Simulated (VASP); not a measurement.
# CdBr2 (R-3m) in VASP: a series of runs, part 2 of 2

VASP 6.6.1. Earlier steps stand in the parts before.

## Step 4: Single point, PBE

This run uses another cell than the first one, of 30.31 Å³/atom, 0.890 times its volume.

INCAR reads:

```
SYSTEM = CdBr2
ALGO = Fast ; EDIFF = 1E-7
ENCUT = 520 ; GGA = PE
ISIF = 2 ; ISMEAR = 0
LASPH = .TRUE. ; LCHARG = .TRUE.
LELF = .TRUE. ; LREAL = .FALSE.
LVHAR = .TRUE. ; LWAVE = .FALSE.
NBANDS = 20 ; NELM = 100
PREC = Accurate ; SIGMA = 0.1
```

KPOINTS reads:

```
k-points
0
G
  6 6 6
  0 0 0
```

POSCAR reads:

```
CdBr2
1.0
    2.0111136400      1.1611169600      6.4905090300
   -2.0111136400      1.1611169600      6.4905090300
    0.0000000000     -2.3222339200      6.4905090300
Cd Br
1 2
Direct
    0.0000000000      0.0000000000      0.0000000000
    0.7469051500      0.7469051500      0.7469051500
    0.2530948200      0.2530948200      0.2530948200
```

Potentials or basis: VASP PAW PBE potentials, release 64 (Cd, Br).

Command:

```bash
$ cat potpaw_PBE.64/Cd/POTCAR potpaw_PBE.64/Br/POTCAR > POTCAR
$ mpirun -np 1 vasp_std > vasp.out
```

OUTCAR:

```text
SYSTEM = CdBr2
   EDIFF = 1E-7
   ENCUT = 520
   GGA = PE
   ISIF = 2
   ISMEAR = 0
   LASPH = .TRUE.
   LREAL = .FALSE.
   NELM = 100
   PREC = Accurate

 ion  position               nearest neighbor table
   1  0.000  0.000  0.000-   2 2.80   2 2.80   2 2.80   3 2.80   3 2.80   3 2.80
   2  0.747  0.747  0.747-   1 2.80   1 2.80   1 2.80
   3  0.253  0.253  0.253-   1 2.80   1 2.80   1 2.80

  LATTYP: Found a trigonal (rhomboedric) cell.
 ALAT       =     6.8934373237
 COS(alpha) =     0.8297717807

  Lattice vectors:

 A1 = (   2.0111136400,   1.1611169600,   6.4905090300)
 A2 = (  -2.0111136400,   1.1611169600,   6.4905090300)
 A3 = (   0.0000000000,  -2.3222339200,   6.4905090300)

Analysis of symmetry for initial positions (statically):
=====================================================================
 Subroutine PRICEL returns:
 Original cell was already a primitive cell.

 Routine SETGRP: Setting up the symmetry group for a
 trigonal (rhombohedral) supercell.

[... 167 lines left out ...]
  free energy    TOTEN  =        -6.64462138 eV

  energy without entropy =       -6.64462138  energy(sigma->0) =       -6.64462138

 E-fermi :  -0.1462     XC(G=0):  -8.4540

 val. band max:       -0.5726327711   @ k =  -0.1667   0.1667   0.0000
 cond. band min:       2.2647588758   @ k =   0.0000   0.0000   0.0000
 fundamental gap:      2.8373916469
 Fermi energy:        -0.1462102029

 k-point     1 :       0.0000    0.0000    0.0000
  band No.  band energies     occupation
      1     -14.2466      2.00000
      2     -13.7083      2.00000
      3      -7.4851      2.00000
      4      -7.4851      2.00000
      5      -7.3498      2.00000
      6      -7.1980      2.00000
[... 541 lines left out ...]
     19       9.5059      0.00000
     20      10.5841      0.00000

 [... further k-points ...]

------------------------ aborting loop because EDIFF is reached ----------------------------------------

  FORCE on cell =-STRESS in cart. coord.  units (eV):
  Direction    XX          YY          ZZ          XY          YZ          ZX
  --------------------------------------------------------------------------------------
  -------------------------------------------------------------------------------------
  Total        0.7716891      0.7716890      0.7427905     -0.0000000      0.0000000      0.0000000
  in kB       13.5959750     13.5959740     13.0868260     -0.0000000      0.0000000      0.0000000
  external PRESSURE =      13.4262583 kB  Pullay stress =       0.0000000 kB

 VOLUME and BASIS-vectors are now :
 -----------------------------------------------------------------------------
  energy-cutoff  :      520.00
  volume of cell :       90.94
      direct lattice vectors                 reciprocal lattice vectors
     2.011113640  1.161116960  6.490509030     0.248618472  0.143539947  0.051357040
    -2.011113640  1.161116960  6.490509030    -0.248618472  0.143539947  0.051357040
     0.000000000 -2.322233920  6.490509030     0.000000000 -0.287079894  0.051357040

 POSITION                                       TOTAL-FORCE (eV/Angst)
 -----------------------------------------------------------------------------------
      0.00000      0.00000      0.00000         0.000000     -0.000000      0.000000
      0.00000      0.00000     14.54338         0.000000     -0.000000      0.094892
      0.00000      0.00000      4.92814         0.000000      0.000000     -0.094892
 -----------------------------------------------------------------------------------
    total drift:                                0.000000      0.000000      0.000371

  FREE ENERGIE OF THE ION-ELECTRON SYSTEM (eV)
  ---------------------------------------------------
  free  energy   TOTEN  =        -6.6446213810 eV

  energy  without entropy=       -6.6446213809  energy(sigma->0) =       -6.64462138
```

OSZICAR:

```text
N       E                     dE             d eps       ncg     rms          rms(c)
DAV:   1     0.176028847733E+03    0.17603E+03   -0.12242E+04  1280   0.114E+03
DAV:   2     0.424585463674E+01   -0.17178E+03   -0.16609E+03  1532   0.267E+02
DAV:   3    -0.702887339897E+01   -0.11275E+02   -0.11230E+02  1552   0.684E+01
DAV:   4    -0.712921073551E+01   -0.10034E+00   -0.10031E+00  1432   0.669E+00
DAV:   5    -0.712992460977E+01   -0.71387E-03   -0.71386E-03  1552   0.568E-01    0.677E+00
RMM:   6    -0.668575166075E+01    0.44417E+00   -0.58404E-01  1286   0.421E+00    0.563E+00
RMM:   7    -0.664685921798E+01    0.38892E-01   -0.18794E-01  1327   0.219E+00    0.209E+00
RMM:   8    -0.664427113037E+01    0.25881E-02   -0.11584E-02  1482   0.858E-01    0.523E-01
RMM:   9    -0.664456638555E+01   -0.29526E-03   -0.22294E-03  1520   0.358E-01    0.114E-01
RMM:  10    -0.664459196023E+01   -0.25575E-04   -0.16852E-04  1533   0.956E-02    0.452E-02
RMM:  11    -0.664462085762E+01   -0.28897E-04   -0.68119E-05  1423   0.589E-02    0.557E-03
RMM:  12    -0.664462113694E+01   -0.27932E-06   -0.73002E-06  1551   0.190E-02    0.479E-03
RMM:  13    -0.664462147824E+01   -0.34131E-06   -0.22188E-06  1465   0.991E-03    0.285E-03
RMM:  14    -0.664462138095E+01    0.97291E-07   -0.40826E-07  1321   0.428E-03
   1 F= -.66446214E+01 E0= -.66446214E+01  d E =-.261170E-10
```

stdout:

```text
POSCAR found type information on POSCAR CdBr
 POSCAR found :  2 types and       3 ions
 scaLAPACK will be used
 LDA part: xc-table for (Slater+PW92), standard interpolation
 POSCAR, INCAR and KPOINTS ok, starting setup
 FFT: planning ... GRIDC
 FFT: planning ... GRID_SOFT
 FFT: planning ... GRID
 WAVECAR not read
 entering main loop
```

It took 3.1 min on 1 thread of Intel Xeon Platinum 8259CL at 2.50GHz (Skylake/Cascade Lake), shared host; peak memory 0.41 GiB.

Results:

```
Free energy            : -6.6446 eV
Pressure               : 1.3 GPa
Largest force          : 0.095 eV/Å
Band gap on the k mesh : 2.84 eV, indirect (least direct gap 2.94 eV)
```

Forces on the atoms (eV/Å):
```
Cd   0.000  0.000  0.000
Br   0.000  0.000  0.095
Br   0.000  0.000 -0.095
```

Levels at points of the mesh, in eV from the valence-band top:
| k point | band 9 | band 10 | band 11 | band 12 | band 13 | band 14 | band 15 | band 16 | band 17 | band 18 |
| --- | --- | --- | --- | --- | --- | --- | --- | --- | --- | --- |
| (0.00, 0.00, 0.00) | -0.41 | -0.41 | -0.19 | -0.11 | -0.11 | 2.84 | 5.40 | 8.00 | 8.00 | 9.71 |
| (0.50, 0.00, 0.00) | -2.60 | -1.48 | -1.29 | -0.63 | -0.27 | 4.01 | 6.49 | 8.21 | 8.67 | 8.95 |
| (0.50, 0.50, 0.00) | -2.82 | -1.42 | -1.21 | -0.08 | -0.03 | 3.50 | 5.77 | 7.82 | 8.42 | 8.65 |
| (0.50, 0.50, 0.50) | -1.22 | -0.50 | -0.50 | -0.02 | -0.02 | 3.92 | 5.36 | 8.18 | 8.18 | 9.42 |

A k mesh can miss the band edges. A hybrid or GW would open this gap; PBE tends to underestimate it.

## Step 5: Summary

| task | cell | cutoff (eV) | smearing | gap on the mesh (eV) | pressure (GPa) | largest force (eV/Å) |
| --- | --- | --- | --- | --- | --- | --- |
| single point | R-3m, 34.07 Å³/atom | 520 | gaussian 0.02 eV | 2.93 | 0.2 | 0.03 |
| relaxation of cell and atoms | relaxed | 600 | gaussian 0.02 eV | 2.90 | 0.0 | 0.02 |
| single point | R-3m, 30.31 Å³/atom | 520 | gaussian 0.1 eV | 2.84 | 1.3 | 0.09 |

Alike in all rows: level PBE; potentials or basis VASP PAW PBE potentials, release 64 (Cd, Br); no spin polarisation; k mesh 6 × 6 × 6.

Total energies depend on the potentials used, so only differences within one code and one set of settings carry meaning.
